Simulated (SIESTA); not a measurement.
WSeS, a slab with vacuum:

```
W Se S
1.0
     3.24783    0.00000    0.00000
    -1.62392    2.81270    0.00000
     0.00000    0.00000   22.77338
W Se S
2 2 2
Direct
  0.33333 0.66667 0.45132
  0.00000 0.00000 0.15055
  0.00000 0.00000 0.37720
  0.00000 0.00000 0.52538
  0.33333 0.66667 0.21810
  0.33333 0.66667 0.08305
```

| Property | Result |
| --- | --- |
| Program | SIESTA 5.4.2 |
| Task | single point |
| Functional | PBEsol |
| Potentials or basis | PseudoDojo 0.4 standard (PBEsol files) |
| Basis | DZP (energy shift 0.003 Ry; two zetas on semicore shells) |
| Grid cutoff | 800 Ry |
| Energy shift | 0.003 Ry |
| k mesh | 9 × 9 × 2 |
| Occupations | fermi-dirac, width 0.05 eV |
| Spin | no spin polarisation |

On this cell: largest force 0.839 eV/Å; band gap on the k mesh 0.85 eV, direct.

The same run follows on a disturbed copy (atoms moved at random, drawn with an rms of 0.05 Å):

```
W Se S
1.0
     3.24783    0.00000    0.00000
    -1.62392    2.81270    0.00000
     0.00000    0.00000   22.77338
W Se S
2 2 2
Direct
  0.33469 0.66485 0.45055
  0.00620 0.99962 0.15383
  0.98331 0.98167 0.37902
  0.99294 0.00144 0.52426
  0.34214 0.69113 0.21603
  0.32038 0.65167 0.08342
```

Question: What does the disturbed cell give?

Answer: The energy moves by +57.1 meV/atom; largest force 3.278 eV/Å; band gap on the k mesh 0.60 eV, indirect (least direct gap 0.70 eV).

Forces in eV/Å, atoms in the order of the input:
```
W   -0.701 -0.420  0.872
W   -0.793  0.524 -3.137
Se   0.381  0.489 -2.007
Se   0.318 -0.064  1.049
S    0.484 -0.860  2.730
S    0.308  0.333  0.495
```

Stress tensor (GPa, compression positive):
```
 2.05  0.05  0.08
 0.05  1.00 -2.03
 0.08 -2.03  5.79
```

Caveats: short orbitals over semicore shells can move pressures by several GPa; spin-orbit coupling is left out, which moves the levels of the heavy elements; the basis of atomic orbitals isn't converged, which shifts pressures, moduli and gaps.

A k mesh can miss the band edges.

Time and hardware: of two timed runs behind this (PBEsol single point; inputs of 6 atoms), the shorter took 86 s of wall time and the longer 92 s, on one thread of Intel Xeon 6975P-C (Granite Rapids). Launch command of the longer: `siesta < WSeS.fdf > WSeS.out 2>&1`. The hosts were shared, so the times are rough.
